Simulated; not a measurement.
## NiO2 under changes of volume

One of the cells (15.832 Å³/atom); the others are scaled copies at fixed shape and fractional positions:

```
Ni O
1.0
     1.40213    0.80952    6.97429
    -1.40213    0.80952    6.97429
     0.00000   -1.61904    6.97429
Ni O
1 2
Direct
  0.00000 0.00000 0.00000
  0.37879 0.37879 0.37879
  0.62121 0.62121 0.62121
```

The cell comes from a database or a generator and needn't be the stable form of this composition.

```yaml
Program: an electronic-structure code
Functional: LDA
Potentials_or_basis: all-electron LAPW, scalar-relativistic
Cutoff: 438 eV (chosen from the basis error)
Basis_error_allowed: 0.002 eV/atom
k_mesh: 11 × 11 × 11
Occupations: fermi-dirac, width 0.05 eV
Spin: collinear spin, ferromagnetic start
Starting_moments: "[1.0, 0.0, 0.0] μB"
```

```csv
volume (Å³/atom),energy over the lowest point (meV/atom),pressure (GPa),gap on the mesh (eV),largest force (eV/Å)
14.882,0.00,0.3,1.31,0.091
15.199,2.45,-2.7,1.27,0.406
15.516,10.49,-5.4,1.24,0.694
15.832,23.51,-7.7,1.21,0.958
16.149,40.95,-9.9,1.17,1.200
16.466,?,?,?,?
16.782,87.15,-13.4,1.11,1.625
```

Task: What does the run at 16.466 Å³/atom give?

Result: Energy over the lowest point 62.31 meV/atom; pressure -11.7 GPa; gap on the mesh 1.14 eV; largest force 1.422 eV/Å.

Worked out: A Birch-Murnaghan fit of order 3 (a polynomial in V^(-2/3)) to the other rows has its minimum at 14.91 Å³/atom with B0 = V·E''(V) = 148 GPa and B' = 4.6 at fixed shape and positions, which overstates the stiffness. It gives 62.35 meV/atom at 16.466 Å³/atom, against the run's 62.31, and -dE/dV = -11.7 GPa, against -11.7. A straight line through the other rows of the gap, of slope -1.66 eV per unit of ln V, gives 1.14 eV, against the run's 1.14.

Energies are extrapolated to zero smearing.

Caveats: an odd mesh through Γ misses points on the zone boundary, where band edges often lie; the starting moments weren't kept; forces of over 1 eV/Å show positions far from the minimum, so gaps and moduli don't describe the material at rest (some runs).

Time and hardware: 7 timed runs behind this (LDA single point; inputs of 3 atoms) needed 16 to 17 s of wall time each (median 16 s), on 4 threads of AMD EPYC 9R45 (Zen 5). Launch command: `dft run input.yaml --threads 4 --pin off --max-ram 12288MiB --backend cpu --events-out ev --progress --plain --runs-dir out`. The hosts were shared, so the times are rough. The program was a development build.
